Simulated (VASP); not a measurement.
# W8S15 (a cell with a defect) in VASP: a series of runs, part 2 of 2

VASP 6.6.1. The steps go on from the part before.

## 4. Single point, LDA, collinear spin, ferromagnetic start

Input file INCAR:

```
PREC = Accurate ; ENCUT = 350
EDIFF = 1E-5 ; ISMEAR = 0
SIGMA = 0.03 ; LREAL = Auto
LASPH = True ; NELM = 120
ALGO = Normal ; ISIF = 2
LWAVE = False ; LCHARG = False
ISPIN = 2 ; MAGMOM = 0 0 0 0 0.33 0.33 0.33 0 0 0 0 0 0 0 0 0 0 0 0 0 0 0 0
LORBIT = 11 ; NUPDOWN = 1
LMAXMIX = 4 ; GGA = CA
NELECT = 203.0 ; ISYM = 0
KPAR = 4
```

Input file KPOINTS:

```
Automatic mesh
0
Gamma
  3 3 2
```

Input file POSCAR:

```
W8S15                                   
1.0
    6.3064000000      0.0000000000      0.0000000000
   -3.1532000000      5.4615026064      0.0000000000
    0.0000000000      0.0000000000     12.3230000000
  W               S             
     8    15
Direct
     0.1660811711087131    0.3329559054630848    0.2505053627364316
     0.1655030209964350    0.8325240512562807    0.2507804300183594
     0.6655847033889354    0.3328591390000241    0.2508878372242591
     0.6659446322495615    0.8330478607582199    0.2507903416367087
     0.3273848891878560    0.1690912815366009    0.7508284041482417
     0.3295354348070829    0.6614372190714957    0.7512527004500994
     0.8395881109306005    0.1689626972215315    0.7509939034046762
     0.8324008959807951    0.6671264284998665    0.7504910355391373
     0.1639286123387271    0.8325899093833325    0.6240360195005853
     0.6663412929001398    0.3343687045047364    0.6244880054920083
     0.6664473194368852    0.8325749423755134    0.6241014155357283
     0.3323808586340449    0.1656943246718255    0.1234446737711514
     0.3328243180762905    0.6668500384608839    0.1234142170761966
     0.8322229303437838    0.1664227818039699    0.1235659685771599
     0.8320854299383073    0.6660083003671876    0.1238788096581976
     0.1661655220210583    0.3343262982558287    0.8780274740594110
     0.1702921154404340    0.8361966239352064    0.8760842363991439
     0.6629365719095525    0.3283336350431602    0.8756344753344453
     0.6634874180824596    0.8360452563778545    0.8761213585797579
     0.3322736682529920    0.1657392445511536    0.3778412803127942
     0.3323845703339819    0.6660437090810252    0.3778774149639607
     0.8329289076311696    0.1666260548004194    0.3778076182515055
     0.8323446060101818    0.6661585935807915    0.3778920173300434
```

Potentials or basis: VASP PAW LDA potentials, release 64 (W_sv, S).

Command:

```
cat potpaw_LDA.64/W_sv/POTCAR potpaw_LDA.64/S/POTCAR > POTCAR
mpirun -np 4 vasp_std > vasp.out
```

OUTCAR:

```text
PREC = Accurate
   ENCUT = 350
   EDIFF = 1E-5
   ISMEAR = 0
   LREAL = Auto
   LASPH = True
   NELM = 120
   ISIF = 2
   ISPIN = 2
   LORBIT = 11
   NUPDOWN = 1
   GGA = CA
   NELECT = 203.0
   ISYM = 0

 ion  position               nearest neighbor table
   1  0.166  0.333  0.251-  12 2.40  22 2.40  14 2.40  21 2.40  20 2.40  13 2.40   3 3.15   2 3.15
                             4 3.15   4 3.15   2 3.15   3 3.16
   2  0.166  0.833  0.251-  15 2.40  20 2.40  23 2.40  21 2.40  13 2.40  12 2.40   3 3.15   4 3.15
                             1 3.15   1 3.15   4 3.15   3 3.15
   3  0.666  0.333  0.251-  15 2.40  20 2.40  23 2.40  22 2.40  14 2.40  12 2.40   1 3.15   2 3.15
[... 2558 lines left out ...]
      1.57295      4.54969      3.09049        -0.009999     -0.006250      0.025120
      1.53144      0.92349      9.25246         0.049014     -0.020782      0.082309
     -0.00746      3.61244      9.25769         0.005782      0.042535      0.076844
[... 15 lines left out ...]
      4.72738      0.91003      4.65572        -0.015701     -0.019876     -0.192763
      3.14857      3.63823      4.65676        -0.004472      0.002408     -0.179042
 -----------------------------------------------------------------------------------
    total drift:                               -0.002072     -0.003036     -0.005326

  FREE ENERGIE OF THE ION-ELECTRON SYSTEM (eV)
  ---------------------------------------------------
  free  energy   TOTEN  =      -194.2936725807 eV

  energy  without entropy=     -194.2896339418  energy(sigma->0) =     -194.29165326

 total charge

# of ion       s       p       d       tot
------------------------------------------
    1        2.326   6.332   3.466  12.124
    2        2.327   6.334   3.466  12.127
    3        2.327   6.334   3.467  12.127
    4        2.327   6.333   3.466  12.126
    5        2.322   6.298   3.439  12.058
    6        2.321   6.298   3.446  12.064
[... 15 lines left out ...]
   22        1.360   2.362   0.000   3.722
   23        1.360   2.359   0.000   3.719
--------------------------------------------------
tot         38.948  86.035  27.649 152.632

 magnetization (x)

# of ion       s       p       d       tot
------------------------------------------
    1        0.002   0.001   0.046   0.048
    2        0.002   0.000   0.029   0.031
    3        0.002   0.000   0.029   0.031
    4        0.002   0.000   0.029   0.032
    5        0.002   0.004   0.169   0.175
    6        0.002   0.004   0.198   0.204
[... 15 lines left out ...]
   22        0.000   0.002   0.000   0.002
   23        0.000  -0.000   0.000   0.000
--------------------------------------------------
tot          0.018   0.047   0.680   0.745
```

OSZICAR:

```text
N       E                     dE             d eps       ncg     rms          rms(c)
DAV:   1     0.194006412729E+04    0.19401E+04   -0.89201E+04  5472   0.126E+03
DAV:   2    -0.444491081255E+02   -0.19845E+04   -0.19246E+04  5654   0.402E+02
DAV:   3    -0.198505261724E+03   -0.15406E+03   -0.15128E+03  5748   0.109E+02
DAV:   4    -0.204257164328E+03   -0.57519E+01   -0.56976E+01  5840   0.207E+01
DAV:   5    -0.204477940430E+03   -0.22078E+00   -0.21998E+00  6280   0.389E+00    0.753E+01
DAV:   6    -0.195718725790E+03    0.87592E+01   -0.42363E+01  5935   0.201E+01    0.329E+01
DAV:   7    -0.194794169627E+03    0.92456E+00   -0.12955E+01  5646   0.899E+00    0.119E+01
DAV:   8    -0.194329740617E+03    0.46443E+00   -0.21180E+00  5832   0.501E+00    0.400E+00
DAV:   9    -0.194321432979E+03    0.83076E-02   -0.47215E-01  5982   0.209E+00    0.235E+00
DAV:  10    -0.194299959937E+03    0.21473E-01   -0.81424E-02  6112   0.938E-01    0.131E+00
DAV:  11    -0.194296168394E+03    0.37915E-02   -0.43310E-02  6301   0.734E-01    0.648E-01
DAV:  12    -0.194294151133E+03    0.20173E-02   -0.11689E-02  6000   0.413E-01    0.388E-01
DAV:  13    -0.194293743921E+03    0.40721E-03   -0.22305E-03  6095   0.200E-01    0.167E-01
DAV:  14    -0.194293717208E+03    0.26713E-04   -0.65608E-04  6016   0.996E-02    0.760E-02
DAV:  15    -0.194293670706E+03    0.46502E-04   -0.95222E-05  5760   0.480E-02    0.288E-02
DAV:  16    -0.194293672581E+03   -0.18748E-05   -0.75057E-05  5144   0.343E-02
   1 F= -.19429367E+03 E0= -.19429165E+03  d E =-.403864E-02  mag=     1.0000
```

stdout:

```text
POSCAR found type information on POSCAR W S
 POSCAR found :  2 types and      23 ions
 scaLAPACK will be used
 LDA part: xc-table for (Slater(with rela. corr.)+CA(PZ))
 , standard interpolation
 POSCAR, INCAR and KPOINTS ok, starting setup
 FFT: planning ... GRIDC
 FFT: planning ... GRID_SOFT
 FFT: planning ... GRID
 WAVECAR not read
 entering main loop
 the old and the new charge density differ
 old charge density:   202.00000 new  203.00000
BRMIX: very serious problems
 the old and the new charge density differ
 old charge density:   202.00000 new  203.00000
BRMIX: very serious problems
 the old and the new charge density differ
 old charge density:   202.00000 new  203.00000
BRMIX: very serious problems
 the old and the new charge density differ
 old charge density:   202.00000 new  203.00000
    0.753E+01
```

Run time: 4.8 min. Hardware: 4 MPI ranks of Intel Xeon Platinum 8488C (Sapphire Rapids), shared host; peak memory 0.52 GiB.

What came out:

| Item | Value |
| --- | --- |
| Free energy | -194.2937 eV |
| Largest force | 0.214 eV/Å |
| Net moment | 1.00 μB per cell |
| Site moments | W +0.05, +0.03, +0.17, +0.20, +0.01; S +0.00, +0.01, -0.00 μB |
| Valence electrons inside the program's atomic spheres | W 12.12, 12.13, 12.06; S 3.72, 3.73 |

Forces in eV/Å, atoms in the order of the input:
```
W   -0.006  0.003  0.000
W    0.000  0.008  0.012
W    0.002  0.002 -0.006
W   -0.010 -0.006  0.025
W    0.049 -0.021  0.082
W    0.006  0.043  0.077
W   -0.065 -0.013  0.058
W    0.010  0.011 -0.043
S   -0.002 -0.008  0.191
S   -0.002 -0.005  0.186
S   -0.004 -0.006  0.188
S    0.007  0.008  0.191
S    0.003 -0.015  0.195
S    0.007 -0.008  0.177
S    0.009  0.004  0.176
S    0.001 -0.004 -0.214
S    0.005 -0.002 -0.177
S    0.008  0.003 -0.174
S   -0.003 -0.002 -0.170
S   -0.002  0.007 -0.194
S    0.008  0.019 -0.208
S   -0.016 -0.020 -0.193
S   -0.004  0.002 -0.179
```

Caveat: the k mesh is coarse (spacing up to 0.38 Å⁻¹), so the values aren't converged; the cell is charged against a uniform background, so pressure and absolute levels hang on convention; the total moment is fixed, so each spin has its own Fermi level. Spin-orbit coupling is left out, which matters for the levels of W.

## 5. Single point, PBEsol, collinear spin, ferromagnetic start

Edit INCAR of step 4 so:

```diff
@@ -8,3 +8,3 @@
 LORBIT = 11 ; NUPDOWN = 1
-LMAXMIX = 4 ; GGA = CA
+LMAXMIX = 4 ; GGA = PS
 NELECT = 203.0 ; ISYM = 0
```

Input file KPOINTS:

```
Automatic mesh
0
Gamma
  4 4 2
```

POSCAR is that of step 4.

Potentials or basis: VASP PAW PBE potentials, release 64 (W_sv, S).

Command:

```
cat potpaw_PBE.64/W_sv/POTCAR potpaw_PBE.64/S/POTCAR > POTCAR
mpirun -np 4 vasp_std > vasp.out
```

Run time: 11 min. Hardware: 4 MPI ranks of Intel Xeon Platinum 8488C (Sapphire Rapids), shared host; peak memory 0.89 GiB.

The run converged. Its results:

```
Free energy                                           : -186.8195 eV
Largest force                                         : 0.086 eV/Å
Net moment                                            : 1.00 μB per cell
Site moments                                          : W +0.04, +0.02, +0.18, +0.22, -0.00; S +0.00, +0.01, -0.00 μB
Valence electrons inside the program's atomic spheres : W 12.10, 12.11, 12.04; S 3.71, 3.72
```

Forces in eV/Å, atoms in the order of the input:
```
W   -0.006  0.013 -0.010
W    0.017  0.013  0.011
W    0.005 -0.012 -0.009
W   -0.030 -0.007  0.024
W    0.015 -0.008  0.000
W    0.006  0.028 -0.006
W   -0.031 -0.003 -0.023
W    0.010 -0.013 -0.040
S    0.004 -0.007 -0.027
S   -0.002 -0.015 -0.025
S   -0.010 -0.005 -0.030
S    0.016  0.002 -0.064
S    0.003 -0.004 -0.063
S   -0.002 -0.014 -0.078
S    0.009  0.004 -0.063
S    0.001 -0.010  0.018
S   -0.012  0.004  0.027
S    0.008  0.021  0.034
S    0.013  0.004  0.034
S    0.003  0.002  0.080
S    0.008  0.027  0.069
S   -0.021 -0.024  0.080
S   -0.005  0.004  0.063
```

Caveat: the cell is charged against a uniform background, so pressure and absolute levels hang on convention; the PAW data sets were made with another functional, which shifts forces and pressure a little; the total moment is fixed, so each spin has its own Fermi level.

## 6. Summary

| task | level | potentials or basis | fixed moment (μB) | cell | k mesh | mesh quality | moment (μB) | largest force (eV/Å) |
| --- | --- | --- | --- | --- | --- | --- | --- | --- |
| relaxation of the atoms | PBEsol | VASP PAW PBE potentials, release 64 (W_sv, S) | 1 | atoms relaxed from: atoms moved at random, drawn with an rms of 0.05 Å | 3 × 3 × 2 | coarse | 1.00 | 0.03 |
| single point | PBEsol | VASP PAW PBE potentials, release 64 (W_sv, S) | - | as given | 3 × 3 × 2 | coarse | 0.36 | 0.10 |
| single point | LDA | VASP PAW LDA potentials, release 64 (W_sv, S) | 1 | as given | 3 × 3 × 2 | coarse | 1.00 | 0.21 |
| single point | PBEsol | VASP PAW PBE potentials, release 64 (W_sv, S) | 1 | as given | 4 × 4 × 2 | not flagged | 1.00 | 0.09 |

Alike in all rows: spin collinear, ferromagnetic start; cutoff (eV) 350; smearing gaussian 0.03 eV.

Caveats: some runs use coarse meshes; the cell is charged against a uniform background, so pressure and absolute levels hang on convention; the PAW data sets were made with another functional, which shifts forces and pressure a little (some runs); the total moment is fixed, so each spin has its own Fermi level (some runs).

Total energies depend on the potentials used, so only differences within one code and one set of settings carry meaning.
